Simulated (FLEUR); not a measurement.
# SbAs (R3m) in FLEUR: a series of runs

One crystal, SbAs, is run at these levels: BLYP, AM05; tasks: band structure, equation of state.

Program: FLEUR MaX-R8.1 (later development tree). These are calculated values, not measurements. Logs are shortened: lines on timing, memory, paths and dates and some standing lists are left out, and cuts for length are marked.

**1. The crystal as given**

Symmetry: R3m, No. 160, trigonal system. Conventional cell: a = 4.065 Å, b = 4.065 Å, c = 11.150 Å, α = 90.00°, β = 90.00°, γ = 120.00°. Around Sb (site symmetry 3m) lie 3 As at 2.73 Å. As (site symmetry 3m) is surrounded by 3 Sb at 2.73 Å.

The cell is a database's computed one.

**2. Band structure, BLYP**

File inp.xml:

```xml
<?xml version="1.0" encoding="UTF-8" standalone="no"?>
<fleurInput fleurInputVersion="0.39">
   <comment>
      SbAs                                                                                                
   </comment>
   <calculationSetup>
      <cutoffs Kmax="4.22" Gmax="13.1" GmaxXC="13.1" numbands="0"/>
      <scfLoop itmax="60" minDistance="0.00001" maxIterBroyd="15" imix="Anderson" alpha="0.05" precondParam="0.0" spinf="2.0" sdNocoIR="T"/>
      <coreElectrons ctail="T" frcor="F" kcrel="0" coretail_lmax="0"/>
      <xcFunctional name="LibXC" relativisticCorrections="F">
         <LibXCName exchange="gga_x_b88" correlation="gga_c_lyp"/>
      </xcFunctional>
      <magnetism jspins="1"/>
      <soc l_soc="F" theta="0.0" phi="0.0" spav="F"/>
      <expertModes spex="0" secvar="F"/>
      <geometryOptimization l_f="F" forcealpha="1.0" forcemix="BFGS" epsdisp="0.00001" epsforce="0.00001"/>
      <ldaU l_linMix="F" mixParam="0.05" spinf="1.0"/>
   </calculationSetup>
   <cell>
      <bzIntegration valenceElectrons="42.0" mode="hist" fermiSmearingEnergy="0.00183747">
         <kPointListSelection listName="default-1"/>
         <!-- k-points included here -->
         <xi:include xmlns:xi="http://www.w3.org/2001/XInclude" href="kpts.xml"> </xi:include>
      </bzIntegration>
      <!-- symmetry operations included here -->
[... 36 lines left out ...]
         <energyParameters s="4" p="4" d="3" f="4"/>
         <lo type="SCLO" l="1" n="3" eDeriv="0"/>
         <lo type="SCLO" l="1" n="3" eDeriv="1"/>
         <lo type="HELO" l="2" n="4" eDeriv="0"/>
         <lo type="HELO" l="2" n="4" eDeriv="1"/>
         <lo type="SCLO" l="0" n="4" eDeriv="2"/>
         <lo type="SCLO" l="3" n="4" eDeriv="2"/>
      </species>
   </atomSpecies>
   <atomGroups>
      <atomGroup species="Antimony (Sb)">
         <relPos label="                   1">-.2290984100 -.2290984100 -.2290984100</relPos>
         <force calculate="T" relaxXYZ="TTT"/>
      </atomGroup>
      <atomGroup species="Arsenic (As)">
         <relPos label="                   2">.2291004100 .2291004100 .2291004100</relPos>
         <force calculate="T" relaxXYZ="TTT"/>
      </atomGroup>
   </atomGroups>
   <output dos="F" band="F" slice="F">
      <checks vchk="F" cdinf="F"/>
      <bandDOS minEnergy="-.5*Htr" maxEnergy="0.5*Htr" sigma="0.015" storeEVData="T"/>
      <vacuumDOS vacdos="F" integ="F" star="F" nstars="0" locx1="0.0" locy1="0.0" locx2="0.0" locy2="0.0" nstm="0" tworkf="0.0"/>
      <unfoldingBand unfoldBand="F" supercellX="1" supercellY="1" supercellZ="1"/>
      <plotting iplot="0" polar="F">
         <plot TwoD="T" vec1="  1.0  0.0  0.0" vec2="  0.0  1.0  0.0" vec3="  0.0  0.0  1.0" zero="  0.0  0.0  0.0" file="plot"/>
      </plotting>
      <chargeDensitySlicing numkpt="0" minEigenval="0.0" maxEigenval="0.0" nnne="0" pallst="F"/>
      <specialOutput eonly="F"/>
      <moessbauerParams electricFieldGradient="T" isomerShift="T" coreHyperfine="T" valenceHyperfine="T"/>
      <magneticCircularDichroism mcd="F" energyLo="-10.0" energyUp="0.0"/>
   </output>
  <!-- We include the file relax.xml here to enable relaxations (see documentation) -->
  <xi:include xmlns:xi="http://www.w3.org/2001/XInclude" href="relax.xml"> <xi:fallback/> </xi:include>
</fleurInput>
```

File crystal.txt:

```
SbAs
&input cartesian=F /
2.0327141219  1.1735880455  3.7165943000
-2.0327141219  1.1735880455  3.7165943000
0.0000000000  -2.3471760909  3.7165943000
1.8897261246
1.0 1.0 1.0

2
51 0.7709015900  0.7709015900  0.7709015900
33 0.2291004100  0.2291004100  0.2291004100

&kpt div1=8 div2=8 div3=8 gamma=T /
```

File inp.xml (bands):

```
<?xml version="1.0" encoding="UTF-8" standalone="no"?>
<fleurInput fleurInputVersion="0.39">
   <comment>
      SbAs                                                                                                
   </comment>
   <calculationSetup>
      <cutoffs Kmax="4.22" Gmax="13.1" GmaxXC="13.1" numbands="0"/>
      <scfLoop itmax="60" minDistance="0.00001" maxIterBroyd="15" imix="Anderson" alpha="0.05" precondParam="0.0" spinf="2.0" sdNocoIR="T"/>
      <coreElectrons ctail="T" frcor="F" kcrel="0" coretail_lmax="0"/>
      <xcFunctional name="LibXC" relativisticCorrections="F">
         <LibXCName exchange="gga_x_b88" correlation="gga_c_lyp"/>
      </xcFunctional>
      <magnetism jspins="1"/>
      <soc l_soc="F" theta="0.0" phi="0.0" spav="F"/>
      <expertModes spex="0" secvar="F"/>
      <geometryOptimization l_f="F" forcealpha="1.0" forcemix="BFGS" epsdisp="0.00001" epsforce="0.00001"/>
      <ldaU l_linMix="F" mixParam="0.05" spinf="1.0"/>
   </calculationSetup>
   <cell>
      <bzIntegration valenceElectrons="42.0" mode="hist" fermiSmearingEnergy="0.00183747">
         <kPointListSelection listName="path-1"/>
         <!-- k-points included here -->
         <xi:include xmlns:xi="http://www.w3.org/2001/XInclude" href="kpts.xml"> </xi:include>
      </bzIntegration>
      <!-- symmetry operations included here -->
[... 37 lines left out ...]
         <lo type="SCLO" l="1" n="3" eDeriv="0"/>
         <lo type="SCLO" l="1" n="3" eDeriv="1"/>
         <lo type="HELO" l="2" n="4" eDeriv="0"/>
         <lo type="HELO" l="2" n="4" eDeriv="1"/>
         <lo type="SCLO" l="0" n="4" eDeriv="2"/>
         <lo type="SCLO" l="3" n="4" eDeriv="2"/>
      </species>
   </atomSpecies>
   <atomGroups>
      <atomGroup species="Antimony (Sb)">
         <relPos label="                   1">-.2290984100 -.2290984100 -.2290984100</relPos>
         <force calculate="T" relaxXYZ="TTT"/>
      </atomGroup>
      <atomGroup species="Arsenic (As)">
         <relPos label="                   2">.2291004100 .2291004100 .2291004100</relPos>
         <force calculate="T" relaxXYZ="TTT"/>
      </atomGroup>
   </atomGroups>
   <output dos="F" band="T" slice="F">
      <checks vchk="F" cdinf="F"/>
      <bandDOS minEnergy="-.5*Htr" maxEnergy="0.5*Htr" sigma="0.015" storeEVData="T"/>
      <vacuumDOS vacdos="F" integ="F" star="F" nstars="0" locx1="0.0" locy1="0.0" locx2="0.0" locy2="0.0" nstm="0" tworkf="0.0"/>
      <unfoldingBand unfoldBand="F" supercellX="1" supercellY="1" supercellZ="1"/>
      <plotting iplot="0" polar="F">
         <plot TwoD="T" vec1="  1.0  0.0  0.0" vec2="  0.0  1.0  0.0" vec3="  0.0  0.0  1.0" zero="  0.0  0.0  0.0" file="plot"/>
      </plotting>
      <chargeDensitySlicing numkpt="0" minEigenval="0.0" maxEigenval="0.0" nnne="0" pallst="F"/>
      <specialOutput eonly="F"/>
      <moessbauerParams electricFieldGradient="T" isomerShift="T" coreHyperfine="T" valenceHyperfine="T"/>
      <magneticCircularDichroism mcd="F" energyLo="-10.0" energyUp="0.0"/>
   </output>
  <!-- We include the file relax.xml here to enable relaxations (see documentation) -->
  <xi:include xmlns:xi="http://www.w3.org/2001/XInclude" href="relax.xml"> <xi:fallback/> </xi:include>
</fleurInput>
```

Potentials or basis: all-electron, FLAPW.

On the command line:

```bash
$ inpgen -f crystal.txt -profile fastHighL
$ # inp.xml edited to the form shown
$ fleur_MPI
$ fleur_MPI   # second run, on inp.xml (bands)
```

Standard output:

```text
Welcome to FLEUR        (www.flapw.de)
      MaX-Release 8.1          (www.max-centre.eu)
 func_ids         131         106         131         106
The functional 'Becke 88' is an exchange functional, it belongs to the 'GGA' family and is defined in the reference(s):
[1] A. D. Becke.,  Phys. Rev. A 38, 3098 (1988)
The functional 'Lee, Yang & Parr' is a correlation functional, it belongs to the 'GGA' family and is defined in the reference(s):
[1] C. Lee, W. Yang, and R. G. Parr.,  Phys. Rev. B 37, 785 (1988)
[2] B. Miehlich, A. Savin, H. Stoll, and H. Preuss.,  Chem. Phys. Lett. 157, 200 (1989)
 Using same functional for VXC and EXC

 ========== k-point set info ==========
 Selected k-point list: default-1
 k-point list type: mesh
 8 x 8 x 8
 Number of k points: 65

 ------------Calculation Setup---------------------------
 Number of MPI-tasks      :            1
 Number of PE/node        :            1
 Number of OMP-threads    :            1
 Most efficient MPI parallelization for:
           1           5          13          65
 Additional eigenvalue parallelization possible
 Number of basis functions:          549
 Approximate size of matrices (H+S) per k-point:         0.009 GB
 --------------------------------------------------------
 Iteration:     1   Distance:      22.11957106 me/bohr^3
 Iteration:     2   Distance:      20.89645732 me/bohr^3
 Iteration:     3   Distance:       6.16240566 me/bohr^3
 Iteration:     4   Distance:       1.29217097 me/bohr^3
 Iteration:     5   Distance:       1.11040628 me/bohr^3
 Iteration:     6   Distance:       0.20381588 me/bohr^3
 Iteration:     7   Distance:       0.15977757 me/bohr^3
 Iteration:     8   Distance:       0.05055446 me/bohr^3
 Iteration:     9   Distance:       0.03801301 me/bohr^3
 Iteration:    10   Distance:       0.00608246 me/bohr^3
 Iteration:    11   Distance:       0.00444160 me/bohr^3
 Iteration:    12   Distance:       0.00148620 me/bohr^3
 Iteration:    13   Distance:       0.00038362 me/bohr^3
 Iteration:    14   Distance:       0.00034827 me/bohr^3
 Iteration:    15   Distance:       0.00007410 me/bohr^3
 Iteration:    16   Distance:       0.00006908 me/bohr^3
 Iteration:    17   Distance:       0.00002720 me/bohr^3
 Iteration:    18   Distance:       0.00000948 me/bohr^3

 ********************************************************************
 Run finished successfully
 Stop message:
   all done
 ********************************************************************
```

Wall time 3.9 min (1 thread of Arm Neoverse V1, shared host); peak memory 0.1 GiB.

Results:

```yaml
Free_energy: -237981.8136 eV
Band_gap_along_the_path: none (metal or under the smearing width)
Valence_electrons_inside_the_program's_atomic_spheres: Sb 18.61; As 19.23 (radii Sb 2.46, As 2.32 bohr)
```

Levels at the corners of the path, in eV from the Fermi level:
| point | band 18 | band 19 | band 20 | band 21 | band 22 | band 23 | band 24 | band 25 |
| --- | --- | --- | --- | --- | --- | --- | --- | --- |
| Γ | -5.82 | -2.34 | -1.92 | -1.92 | 1.82 | 2.72 | 2.72 | 6.22 |
| L | -9.99 | -2.42 | -2.39 | -0.48 | -0.31 | 0.46 | 1.02 | 8.07 |
| B1 | -9.46 | -5.15 | -4.85 | -1.20 | 0.93 | 4.66 | 4.79 | 6.48 |
| B | -9.46 | -5.15 | -4.85 | -1.20 | 0.93 | 4.66 | 4.79 | 6.48 |
| Z | -9.32 | -1.57 | -1.57 | -0.67 | 0.60 | 0.60 | 1.38 | 7.42 |
| Γ | -5.82 | -2.34 | -1.92 | -1.92 | 1.82 | 2.72 | 2.72 | 6.22 |
| X | -9.56 | -5.41 | -3.30 | -3.09 | 2.81 | 2.87 | 5.08 | 5.52 |
| Q | -9.56 | -5.41 | -3.30 | -3.09 | 2.81 | 2.87 | 5.08 | 5.52 |
| F | -8.76 | -5.45 | -3.84 | -3.72 | 1.77 | 4.79 | 5.84 | 6.42 |
| P1 | -9.21 | -5.45 | -3.34 | -2.80 | 2.24 | 3.33 | 5.25 | 5.66 |
| Z | -9.32 | -1.57 | -1.57 | -0.67 | 0.60 | 0.60 | 1.38 | 7.42 |
| L | -9.99 | -2.42 | -2.39 | -0.48 | -0.31 | 0.46 | 1.02 | 8.07 |
| P | -9.21 | -5.45 | -3.34 | -2.80 | 2.24 | 3.33 | 5.25 | 5.66 |

Core levels (eV from the Fermi level):
```csv
atom,levels
1 Sb,"1s1/2 -30286.4, 2s1/2 -4604.1, 2p1/2 -4307.4, 2p3/2 -4055.5, 3s1/2 -899.3, 3p1/2 -778.0, 3p3/2 -731.5, 4s1/2 -144.6, 3d3/2 -517.3, 3d5/2 -507.6"
2 As,"1s1/2 -11714.6, 2s1/2 -1482.0, 2p1/2 -1323.8, 2p3/2 -1287.2, 3s1/2 -185.4"
```

Caveat: spin-orbit coupling is left out, which moves the levels of the heavy elements.

**3. Equation of state, BLYP, 25.53 Å³/atom (volume scaled by 0.96)**

Changes to inp.xml since step 2:

```diff
@@ -6,3 +6,3 @@
    <calculationSetup>
-      <cutoffs Kmax="4.22" Gmax="13.1" GmaxXC="13.1" numbands="0"/>
+      <cutoffs Kmax="4.36" Gmax="13.5" GmaxXC="13.5" numbands="0"/>
       <scfLoop itmax="60" minDistance="0.00001" maxIterBroyd="15" imix="Anderson" alpha="0.05" precondParam="0.0" spinf="2.0" sdNocoIR="T"/>
@@ -26,3 +26,3 @@
       <xi:include xmlns:xi="http://www.w3.org/2001/XInclude" href="sym.xml"> </xi:include>
-      <bulkLattice scale="1.0">
+      <bulkLattice scale="0.9864848297">
          <bravaisMatrix>
@@ -36,3 +36,3 @@
       <species name="Antimony (Sb)" element="Sb" atomicNumber="51">
-         <mtSphere radius="2.46" gridPoints="813" logIncrement="0.016"/>
+         <mtSphere radius="2.38" gridPoints="813" logIncrement="0.016"/>
          <atomicCutoffs lmax="10" lnonsphr="8"/>
@@ -53,3 +53,3 @@
       <species name="Arsenic (As)" element="As" atomicNumber="33">
-         <mtSphere radius="2.32" gridPoints="767" logIncrement="0.016"/>
+         <mtSphere radius="2.25" gridPoints="767" logIncrement="0.016"/>
          <atomicCutoffs lmax="9" lnonsphr="7"/>
```

Potentials or basis: all-electron, FLAPW.

On the command line:

```bash
$ inpgen -f crystal.txt -profile fastHighL
$ # inp.xml edited to the form shown
$ fleur_MPI
```

Run time: 4.2 min. Hardware: 1 thread of Arm Neoverse V1, shared host; peak memory 0.1 GiB.

Results (log left out):

| Quantity | Value |
| --- | --- |
| Free energy | -237981.7213 eV |
| Band gap on the k mesh | none (metal or under the smearing width) |
| Valence electrons inside the program's atomic spheres | Sb 18.41; As 19.07 (radii Sb 2.38, As 2.25 bohr) |

**4. Equation of state, BLYP, 26.60 Å³/atom**

Changes to inp.xml since step 3:

```diff
@@ -26,3 +26,3 @@
       <xi:include xmlns:xi="http://www.w3.org/2001/XInclude" href="sym.xml"> </xi:include>
-      <bulkLattice scale="0.9864848297">
+      <bulkLattice scale="1.0000000000">
          <bravaisMatrix>
```

On the command line:

```bash
$ inpgen -f crystal.txt -profile fastHighL
$ # inp.xml edited to the form shown
$ fleur_MPI
```

Run time: 4.6 min. Hardware: 1 thread of Arm Neoverse V1, shared host; peak memory 0.11 GiB.

It converged, with:

```
Free energy                                           : -237981.8128 eV
Band gap on the k mesh                                : none (metal or under the smearing width)
Valence electrons inside the program's atomic spheres : Sb 18.38; As 19.04 (radii Sb 2.38, As 2.25 bohr)
```

**5. Equation of state, BLYP, 28.19 Å³/atom (volume scaled by 1.06)**

Changes to inp.xml since step 4:

```diff
@@ -26,3 +26,3 @@
       <xi:include xmlns:xi="http://www.w3.org/2001/XInclude" href="sym.xml"> </xi:include>
-      <bulkLattice scale="1.0000000000">
+      <bulkLattice scale="1.0196128224">
          <bravaisMatrix>
```

On the command line:

```bash
$ inpgen -f crystal.txt -profile fastHighL
$ # inp.xml edited to the form shown
$ fleur_MPI
```

Wall time 5.7 min (1 thread of Arm Neoverse V1, shared host); peak memory 0.11 GiB.

It converged, with:

| Item | Value |
| --- | --- |
| Free energy | -237981.8801 eV |
| Band gap on the k mesh | none (metal or under the smearing width) |
| Valence electrons inside the program's atomic spheres | Sb 18.35; As 19.00 (radii Sb 2.38, As 2.25 bohr) |

**6. Band structure, AM05**

Changes to inp.xml since step 5:

```diff
@@ -6,3 +6,3 @@
    <calculationSetup>
-      <cutoffs Kmax="4.36" Gmax="13.5" GmaxXC="13.5" numbands="0"/>
+      <cutoffs Kmax="4.22" Gmax="13.1" GmaxXC="13.1" numbands="0"/>
       <scfLoop itmax="60" minDistance="0.00001" maxIterBroyd="15" imix="Anderson" alpha="0.05" precondParam="0.0" spinf="2.0" sdNocoIR="T"/>
@@ -10,3 +10,3 @@
       <xcFunctional name="LibXC" relativisticCorrections="F">
-         <LibXCName exchange="gga_x_b88" correlation="gga_c_lyp"/>
+         <LibXCName exchange="gga_x_am05" correlation="gga_c_am05"/>
       </xcFunctional>
@@ -26,3 +26,3 @@
       <xi:include xmlns:xi="http://www.w3.org/2001/XInclude" href="sym.xml"> </xi:include>
-      <bulkLattice scale="1.0196128224">
+      <bulkLattice scale="1.0">
          <bravaisMatrix>
@@ -36,3 +36,3 @@
       <species name="Antimony (Sb)" element="Sb" atomicNumber="51">
-         <mtSphere radius="2.38" gridPoints="813" logIncrement="0.016"/>
+         <mtSphere radius="2.46" gridPoints="813" logIncrement="0.016"/>
          <atomicCutoffs lmax="10" lnonsphr="8"/>
@@ -53,3 +53,3 @@
       <species name="Arsenic (As)" element="As" atomicNumber="33">
-         <mtSphere radius="2.25" gridPoints="767" logIncrement="0.016"/>
+         <mtSphere radius="2.32" gridPoints="767" logIncrement="0.016"/>
          <atomicCutoffs lmax="9" lnonsphr="7"/>
```

crystal.txt is that of step 2.

Changes to inp.xml (bands) since step 2:

```diff
@@ -10,3 +10,3 @@
       <xcFunctional name="LibXC" relativisticCorrections="F">
-         <LibXCName exchange="gga_x_b88" correlation="gga_c_lyp"/>
+         <LibXCName exchange="gga_x_am05" correlation="gga_c_am05"/>
       </xcFunctional>
```

Potentials or basis: all-electron, FLAPW.

On the command line:

```bash
$ inpgen -f crystal.txt -profile fastHighL
$ # inp.xml edited to the form shown
$ fleur_MPI
$ fleur_MPI   # second run, on inp.xml (bands)
```

Wall time 3.3 min (1 thread of Arm Neoverse V2, shared host); peak memory 0.1 GiB.

Results (log left out):

```yaml
Free_energy: -237733.2365 eV
Band_gap_along_the_path: none (metal or under the smearing width)
Valence_electrons_inside_the_program's_atomic_spheres: Sb 18.57; As 19.18 (radii Sb 2.46, As 2.32 bohr)
```

Levels at the corners of the path, in eV from the Fermi level:
| point | band 18 | band 19 | band 20 | band 21 | band 22 | band 23 | band 24 | band 25 |
| --- | --- | --- | --- | --- | --- | --- | --- | --- |
| Γ | -5.64 | -2.34 | -1.89 | -1.89 | 1.77 | 2.75 | 2.75 | 5.99 |
| L | -9.95 | -2.43 | -2.40 | -0.57 | -0.29 | 0.36 | 1.01 | 7.70 |
| B1 | -9.39 | -5.26 | -4.94 | -1.17 | 0.91 | 4.61 | 4.69 | 6.33 |
| B | -9.39 | -5.26 | -4.94 | -1.17 | 0.91 | 4.61 | 4.69 | 6.33 |
| Z | -9.28 | -1.57 | -1.57 | -0.73 | 0.60 | 0.60 | 1.40 | 7.05 |
| Γ | -5.64 | -2.34 | -1.89 | -1.89 | 1.77 | 2.75 | 2.75 | 5.99 |
| X | -9.49 | -5.52 | -3.35 | -3.13 | 2.82 | 2.91 | 4.78 | 5.58 |
| Q | -9.49 | -5.52 | -3.35 | -3.13 | 2.82 | 2.91 | 4.78 | 5.58 |
| F | -8.67 | -5.54 | -3.89 | -3.75 | 1.49 | 4.90 | 5.82 | 6.54 |
| P1 | -9.14 | -5.56 | -3.37 | -2.84 | 2.12 | 3.39 | 5.07 | 5.72 |
| Z | -9.28 | -1.57 | -1.57 | -0.73 | 0.60 | 0.60 | 1.40 | 7.05 |
| L | -9.95 | -2.43 | -2.40 | -0.57 | -0.29 | 0.36 | 1.01 | 7.70 |
| P | -9.14 | -5.56 | -3.37 | -2.84 | 2.12 | 3.39 | 5.07 | 5.72 |

Core levels (eV from the Fermi level):
| atom | levels |
| --- | --- |
| 1 Sb | 1s1/2 -30249.2, 2s1/2 -4599.4, 2p1/2 -4304.0, 2p3/2 -4052.5, 3s1/2 -898.1, 3p1/2 -777.4, 3p3/2 -731.0, 4s1/2 -144.4, 3d3/2 -517.3, 3d5/2 -507.6 |
| 2 As | 1s1/2 -11692.4, 2s1/2 -1479.4, 2p1/2 -1322.1, 2p3/2 -1285.6, 3s1/2 -185.0 |

Caveat: spin-orbit coupling is left out, which moves the levels of the heavy elements.
